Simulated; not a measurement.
# TlBi: what symmetry allows forces and stress to be

```
CELL_PARAMETERS angstrom
4.04308 -0.01613 0.01661
-0.01613 4.10296 0.01613
0.01661 0.01613 4.04308
ATOMIC_POSITIONS crystal
Tl 0.99784 0.03745 0.00216
Bi 0.50216 0.46255 0.49784
```

Computed with an electronic-structure code, DFT PBE, scalar-relativistic, plane waves, PAW.

Cutoff 420 eV; k points 10×10×10 on the computed 2-atom cell (Γ-centred); Gaussian smearing, width 0.10 eV; no spin polarisation.

This distorted cell has space group Cm, with 2 operations.

Question: Without a calculation: in which directions can each atom feel a force?

Answer: A force must be left unchanged by every operation that keeps its atom in place, so it lies in the space that those operations leave fixed. Atoms that the group maps onto each other feel forces of one size.
```json
{"atom": "Tl1", "site symmetry": "m", "operations at the site": "2", "equivalent to atom": "1", "allowed force (Cartesian)": "in the plane normal to (0.71, 0.00, 0.71)"}
{"atom": "Bi2", "site symmetry": "m", "operations at the site": "2", "equivalent to atom": "2", "allowed force (Cartesian)": "in the plane normal to (0.71, 0.00, 0.71)"}
```

That leaves 4 independent force components of 6, tied by 2 conditions that the forces sum to zero, so 2 remain. A relaxation in this cell that keeps the symmetry moves the atoms in these directions alone.

Question: And the stress tensor?

Answer: It must be invariant under the point group, which leaves 4 independent components: xx = zz. Further linear relations between components hold in this frame.

Question: Do the computed values obey this?

Answer: Yes. Forces (eV/Å):
```
Tl1  0.008 -0.323 -0.008
Bi2 -0.008  0.323  0.008
```

Stress (GPa, compression positive, xx yy zz yz xz xy): -1.00 -1.60 -1.00 0.07 0.01 -0.07. The program imposes the same operations on density, forces and stress, so this confirms the analysis and is no independent test of the calculation.

Spin–orbit coupling is left out, which can shift energies with elements as heavy as these.

The PBE single point behind this (2 atoms in its input) needed 97 s on one thread (processor not recorded). Command: `dft run input.yaml --threads 1 --pin off --max-ram 1331MiB --backend cpu --events-out ev --progress --plain --runs-dir out`. The program was a development build.
